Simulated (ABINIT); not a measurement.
# TiSe2 (P-3m1) in ABINIT: further runs

The runs below take TiSe2 through relaxation of cell and atoms, single point, with PBEsol, LDA.

The COD entry that gives the cell may itself be a prediction, so a difference from it is no test against experiment.

All numbers are computed with ABINIT 10.8.3 (patched build); they aren't measurements. Logs are shortened: lines on timing, memory, paths and dates and some standing lists are left out, and cuts for length are marked. The log counts tension as positive stress, the text compression.

## Step 1: The structure

The structure is trigonal, space group P-3m1 (No. 164). Conventional cell: a = 3.536 Å, b = 3.536 Å, c = 6.004 Å, α = 90.00°, β = 90.00°, γ = 120.00°. Se (site symmetry 3m) has 3 Ti at 2.55 Å as nearest neighbours. Around Ti (site symmetry -3m) lie 6 Se at 2.55 Å.

## Step 2: Relaxation of cell and atoms, PBEsol

Input file run.abi:

```
pp_dirpath "./"
pseudos "Se.upf, Ti.upf"

acell 6.6820715767 6.6820715767 11.3459156523
rprim
     1.0000000000     0.0000000000     0.0000000000
    -0.5000000000     0.8660254038     0.0000000000
     0.0000000000     0.0000000000     1.0000000000
ntypat 2
znucl 34 22
natom 3
typat 1 1 2
chkprim 0
chksymtnons 0
tolsym 1.0e-6
xred
            2/3            1/3   0.7448000000
            1/3            2/3   0.2552000000
            0.0            0.0            0.0

ecut 43.0
ecutsm 0.5

kptopt 1
ngkpt 7 7 4
nshiftk 1
shiftk 0.0 0.0 0.0

ixc -116133

nband 27
occopt 3
tsmear 0.00183747

nstep 80
tolvrs 1.0e-12

iomode 3
prteig 0
prtebands 0
prtwf 0
prtden 0

ionmov 2
optcell 2
ntime 50
tolmxf 2.0e-5
dilatmx 1.08
```

Potentials or basis: PseudoDojo NC SR PBEsol v0.4.1 standard.

Command:

```sh
mpirun --bind-to none -np 4 abinit run.abi > log 2>&1
```

run.abo:

```text
.Version 10.8.3 of ABINIT
 Symmetries : space group P-3 m 1 (#164); Bravais hP (primitive hexag.)
================================================================================
 Values of the parameters that define the memory need of the present run
     intxc =       0    ionmov =       2      iscf =       7    lmnmax =       6
     lnmax =       6     mgfft =      75  mpssoang =       3    mqgrid =    3618
     natom =       3  nloc_mem =       1    nspden =       1   nspinor =       1
    nsppol =       1      nsym =      12    n1xccc =    2501    ntypat =       2
    occopt =       3   xclevel =       2
       mpw =        7496          nfft =      151875          nkpt =          28
================================================================================
================================================================================

--------------------------------------------------------------------------------
------------- Echo of variables that govern the present computation ------------
--------------------------------------------------------------------------------
 -outvars: echo values of preprocessed input variables --------
            acell      6.6820715767E+00  6.6820715767E+00  1.1345915652E+01 Bohr
              amu      7.89600000E+01  4.78800000E+01
          chkprim           0
      chksymtnons           0
          dilatmx      1.08000000E+00
             ecut      4.30000000E+01 Hartree
           ecutsm      5.00000000E-01 Hartree
           ionmov           2
              ixc     -116133
         kptrlatt        7    0    0      0    7    0      0    0    4
          kptrlen      4.53836626E+01
            natom           3
            nband          27
            ngfft          45      45      75
             nkpt          28
            nstep          80
             nsym          12
            ntime          50
           ntypat           2
           occopt           3
          optcell           2
           prtden           0
        prtebands           0
           prteig           0
            prtwf           0
            rprim      1.0000000000E+00  0.0000000000E+00  0.0000000000E+00
                      -5.0000000000E-01  8.6602540380E-01  0.0000000000E+00
                       0.0000000000E+00  0.0000000000E+00  1.0000000000E+00
          spgroup         164
           tolmxf      2.00000000E-05
           tolsym      1.00000000E-06
           tolvrs      1.00000000E-12
           tsmear      1.83747000E-03 Hartree
            typat      1  1  2
           xangst      1.7679999988E+00  1.0207552753E+00  4.4717791970E+00
                       1.2904819560E-17  2.0415105505E+00  1.5322207990E+00
                       0.0000000000E+00  0.0000000000E+00  0.0000000000E+00
            xcart      3.3410357884E+00  1.9289479118E+00  8.4504379778E+00
                       2.4386574673E-17  3.8578958236E+00  2.8954776745E+00
                       0.0000000000E+00  0.0000000000E+00  0.0000000000E+00
             xred      6.6666666667E-01  3.3333333333E-01  7.4480000000E-01
                       3.3333333333E-01  6.6666666667E-01  2.5520000000E-01
                       0.0000000000E+00  0.0000000000E+00  0.0000000000E+00
            znucl       34.00000   22.00000

================================================================================

 chkinp: Checking input parameters for consistency.

================================================================================
== DATASET  1 ==================================================================

--- !DatasetInfo
iteration_state: {dtset: 1, }
dimensions: {natom: 3, nkpt: 28, mband: 27, nsppol: 1, nspinor: 1, nspden: 1, mpw: 7496, }
cutoff_energies: {ecut:  43.0, pawecutdg:  -1.0, }
electrons: {nelect:   4.40000000E+01, charge:   0.00000000E+00, occopt:   3.00000000E+00, tsmear:   1.83747000E-03, }
meta: {optdriver: 0, ionmov: 2, optcell: 2, iscf: 7, paral_kgb: 0, }
...

 Real(R)+Recip(G) space primitive vectors, cartesian coordinates (Bohr,Bohr^-1):
 R(1)=  6.6820716  0.0000000  0.0000000  G(1)=  0.1496542  0.0864029  0.0000000
 R(2)= -3.3410358  5.7868437  0.0000000  G(2)=  0.0000000  0.1728058  0.0000000
 R(3)=  0.0000000  0.0000000 11.3459157  G(3)=  0.0000000  0.0000000  0.0881374
 Unit cell volume ucvol=  4.3872505E+02 bohr^3
 Angles (23,13,12)=  9.00000000E+01  9.00000000E+01  1.20000000E+02 degrees

[... 19 lines left out ...]
=== [ionmov= 2] Broyden-Fletcher-Goldfarb-Shanno method (forces)
================================================================================

--- Iteration: ( 1/50) Internal Cycle: (1/1)
--------------------------------------------------------------------------------

---SELF-CONSISTENT-FIELD CONVERGENCE--------------------------------------------
[... 963 lines left out ...]
 Difference of energy with previous step (new-old):
           Absolute (Ha)=-6.62556E-06
           Relative     =-2.19647E-08

--- Iteration: (10/50) Internal Cycle: (1/1)
--------------------------------------------------------------------------------

---SELF-CONSISTENT-FIELD CONVERGENCE--------------------------------------------

--- !BeginCycle
iteration_state: {dtset: 1, itime: 10, icycle: 1, }
solver: {iscf: 7, nstep: 80, nline: 4, wfoptalg: 0, }
tolerances: {tolvrs: 1.00E-12, }
...
[... 93 lines left out ...]
 Difference of energy with previous step (new-old):
           Absolute (Ha)=-7.45810E-07
           Relative     =-2.47247E-09

--- Iteration: (11/50) Internal Cycle: (1/1)
--------------------------------------------------------------------------------

---SELF-CONSISTENT-FIELD CONVERGENCE--------------------------------------------

--- !BeginCycle
iteration_state: {dtset: 1, itime: 11, icycle: 1, }
solver: {iscf: 7, nstep: 80, nline: 4, wfoptalg: 0, }
tolerances: {tolvrs: 1.00E-12, }
...
[... 92 lines left out ...]
 Difference of energy with previous step (new-old):
           Absolute (Ha)=-1.48653E-08
           Relative     =-4.92806E-11

 At Broyd/MD step  11, gradients are converged :
  max grad (force/stress) = 5.9877E-07 < tolmxf= 2.0000E-05 ha/bohr (free atoms)

================================================================================

 ----iterations are completed or convergence reached----

 Mean square residual over all n,k,spin=   18.937E-15; max=  10.340E-12
 reduced coordinates (array xred) for    3 atoms
       0.666666666667      0.333333333333      0.739187203762
       0.333333333333      0.666666666667      0.260812796238
       0.000000000000      0.000000000000     -0.000000000000
 rms dE/dt=  3.1573E-06; max dE/dt=  6.6976E-06; dE/dt below (all hartree)
    1       0.000000000000     -0.000000000000     -0.000006697556
    2      -0.000000000000     -0.000000000000      0.000006697556
    3       0.000000000000      0.000000000000      0.000000000000

 cartesian coordinates (angstrom) at end:
    1      1.73755368449796     1.00317708749435     4.37534566696029
    2     -0.00000000000000     2.00635417498870     1.54378502779465
    3      0.00000000000000     0.00000000000000    -0.00000000000000

 cartesian forces (hartree/bohr) at end:
    1     -0.00000000000000     0.00000000000000     0.00000059876938
    2      0.00000000000000     0.00000000000000    -0.00000059876938
    3     -0.00000000000000    -0.00000000000000    -0.00000000000000
 frms,max,avg= 2.8226259E-07 5.9876938E-07   0.000E+00  0.000E+00  0.000E+00 h/b

 cartesian forces (eV/Angstrom) at end:
    1     -0.00000000000000     0.00000000000000     0.00003078995938
    2      0.00000000000000     0.00000000000000    -0.00003078995938
    3     -0.00000000000000    -0.00000000000000    -0.00000000000000
 frms,max,avg= 1.4514526E-05 3.0789959E-05   0.000E+00  0.000E+00  0.000E+00 e/A
 length scales=  6.567001185526  6.567001185615 11.185535916541 bohr
              =  3.475107368996  3.475107369043  5.919130694755 angstroms
 Fermi (or HOMO) energy (hartree) =   0.21894   Average Vxc (hartree)=  -0.40614
 Eigenvalues (hartree) for nkpt=  28  k points:
 kpt#   1, nband= 27, wtk=  0.00510, kpt=  0.0000  0.0000  0.0000 (reduced coord)
  -1.88348   -1.52449   -1.52449   -1.52449   -1.52449   -1.52409   -1.52409   -1.52407
  -1.52407   -1.52389   -1.52387   -1.01461   -1.01367   -1.01367   -0.30310   -0.24555
   0.01099    0.13672    0.13672    0.22949    0.23885    0.23885    0.24085    0.24253
   0.24253    0.34574    0.34574
      occupation numbers for kpt#   1
   2.00000    2.00000    2.00000    2.00000    2.00000    2.00000    2.00000    2.00000
   2.00000    2.00000    2.00000    2.00000    2.00000    2.00000    2.00000    2.00000
   2.00000    2.00000    2.00000    0.00639    0.00004    0.00004    0.00001    0.00001
   0.00001    0.00000    0.00000
 prteigrs : prtvol=0 or 1, do not print more k-points.

--- !EnergyTerms
iteration_state     : {dtset: 1, itime: 11, icycle: 1, }
comment             : Components of total free energy in Hartree
kinetic             :  1.80067560460912E+02
hartree             :  8.31080854616864E+01
xc                  : -5.66170435937441E+01
Ewald energy        : -1.73266761801399E+02
psp_core            :  7.70203485981311E+00
local_psp           : -2.38132486980272E+02
non_local_psp       : -1.04506868737578E+02
internal            : -3.01645480330580E+02
'-kT*entropy'       : -3.00156023995516E-04
total_energy        : -3.01645780486604E+02
total_energy_eV     : -8.20819984229138E+03
band_energy         : -3.99525302488717E+01
...

 rms coord change=  2.6459E-03   atom, delta coord (reduced):
     1        0.000000000000      0.000000000000     -0.005612796238
     2        0.000000000000      0.000000000000      0.005612796238
     3        0.000000000000      0.000000000000     -0.000000000000

 Cartesian components of stress tensor (hartree/bohr^3)
  sigma(1 1)=  2.65499235E-09  sigma(3 2)=  0.00000000E+00
  sigma(2 2)=  2.65432978E-09  sigma(3 1)=  0.00000000E+00
  sigma(3 3)=  4.44426956E-09  sigma(2 1)=  0.00000000E+00

-Cartesian components of stress tensor (GPa)         [Pressure= -9.5654E-05 GPa]
- sigma(1 1)=  7.81125719E-05  sigma(3 2)=  0.00000000E+00
- sigma(2 2)=  7.80930784E-05  sigma(3 1)=  0.00000000E+00
- sigma(3 3)=  1.30754925E-04  sigma(2 1)=  0.00000000E+00

== END DATASET(S) ==============================================================
================================================================================

 -outvars: echo values of variables after computation  --------
            acell      6.5670011855E+00  6.5670011856E+00  1.1185535917E+01 Bohr
           etotal     -3.0164578049E+02
            fcart     -1.0934042889E-28  6.3127726054E-29  5.9876937796E-07
                       2.1868085779E-28  2.5251090422E-28 -5.9876937796E-07
                      -1.0934042889E-28 -3.1563863027E-28 -0.0000000000E+00
            rprim      1.0000000000E+00  0.0000000000E+00  0.0000000000E+00
                      -4.9999999999E-01  8.6602540379E-01  0.0000000000E+00
                       0.0000000000E+00  0.0000000000E+00  1.0000000000E+00
           strten      2.6549923544E-09  2.6543297837E-09  4.4442695600E-09
                       0.0000000000E+00  0.0000000000E+00  0.0000000000E+00
           xangst      1.7375536845E+00  1.0031770875E+00  4.3753456670E+00
                      -2.2097032977E-16  2.0063541750E+00  1.5437850278E+00
                       3.6018865130E-27  2.7055177120E-27 -1.4300922252E-18
             xred      6.6666666667E-01  3.3333333333E-01  7.3918720376E-01
                       3.3333333333E-01  6.6666666667E-01  2.6081279624E-01
                       1.4859736244E-27  8.9898308939E-28 -2.4160511043E-19
 Calculation completed.
```

Wall time 11 min (4 MPI ranks of Arm Neoverse V1, shared host); peak memory 0.48 GiB.

Results:

| Item | Value |
| --- | --- |
| Free energy | -8208.1998 eV |
| Relaxed volume | 20.63 Å³/atom |
| Relaxed cell | a = 3.475 Å, b = 3.475 Å, c = 5.919 Å, α = 90.00°, β = 90.00°, γ = 120.00° |
| Space group after relaxing (to 0.05 Å) | P-3m1 (No. 164) |
| Energy gained by relaxing | 7.3 meV/atom |
| Ionic steps | 11 |
| Pressure after relaxing | 0.0 GPa |
| Band gap on the k mesh | none (metal or under the smearing width) |

Step by step:
```tsv
step	energy change (eV)	largest force (eV/Å)	pressure (GPa)	volume (Å³)
1	0.0000	0.0887	-2.39	65.01
2	-0.0069	0.0149	-1.77	64.54
3	-0.0163	0.1864	0.12	63.13
4	-0.0173	0.1702	0.14	63.05
5	-0.0202	0.0287	-0.06	62.71
6	-0.0203	0.0283	-0.07	62.72
7	-0.0212	0.0160	-0.23	62.53
8	-0.0217	0.0056	-0.19	62.22
9	-0.0218	0.0009	-0.06	61.95
10	-0.0219	0.0006	-0.01	61.90
11	-0.0219	0.0000	0.00	61.90
```

Final structure:
```
Se Ti
1.0
     3.47511    0.00000    0.00000
    -1.73755    3.00953    0.00000
     0.00000    0.00000    5.91913
Se Ti
2 1
Direct
  0.66667 0.33333 0.73919
  0.33333 0.66667 0.26081
  0.00000 0.00000 0.00000
```

Caveat: this functional lacks dispersion, which binds the layers, so the pressure and a relaxed spacing across them are unreliable.

(Continued in part 2 of 2.)
